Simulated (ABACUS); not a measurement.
The system is CsAu.

```xyz
2
Lattice="4.2580 0.0000 0.0000 0.0000 4.2580 0.0000 0.0000 0.0000 4.2580" Properties=species:S:1:pos:R:3 pbc="T T T"
Au    0.0000    0.0000    0.0000
Cs    2.1290    2.1290    2.1290
```

| Quantity | Value |
| --- | --- |
| Program | ABACUS 3.10.1 |
| Task | single point |
| Functional | PBE |
| Potentials or basis | PseudoDojo NC SR 0.4.1 PBE standard |
| Cutoff | 1034 eV |
| Density cutoff | 4136 eV |
| Basis | plane waves |
| k mesh | 6 × 6 × 6 |
| Occupations | fermi-dirac, width 0.05 eV |
| Spin | no spin polarisation |

On this cell: pressure 0.9 GPa; largest force zero by symmetry; band gap on the k mesh 0.98 eV, indirect (least direct gap 1.59 eV).

The same run follows on a disturbed copy (atoms moved at random, drawn with an rms of 0.05 Å):

```
Au Cs
1.0
     4.25800    0.00000    0.00000
     0.00000    4.25800    0.00000
     0.00000    0.00000    4.25800
Au Cs
1 1
Cartesian
  -0.0401 -0.0212 0.0146
  2.1362 2.1537 2.0852
```

What changes?

The energy moves by +1.8 meV/atom; pressure 1.0 GPa; largest force 0.082 eV/Å; band gap on the k mesh 1.00 eV, indirect (least direct gap 1.60 eV).

Forces in eV/Å, atoms in the order of the input:
```
Au   0.044  0.043 -0.054
Cs  -0.044 -0.043  0.054
```

Caveats: spin-orbit coupling is left out, which moves the levels of the heavy elements.

A k mesh can miss the band edges.

Cost: of two timed runs behind this (PBE single point; inputs of 2 atoms), the shorter took 9.2 s of wall time and the longer 44 s, on 4 MPI ranks of AMD EPYC 7R43 (Zen 3). Launch command: `OMP_NUM_THREADS=1 mpirun -np 4 abacus > log`. The hosts were shared, so the times are rough.
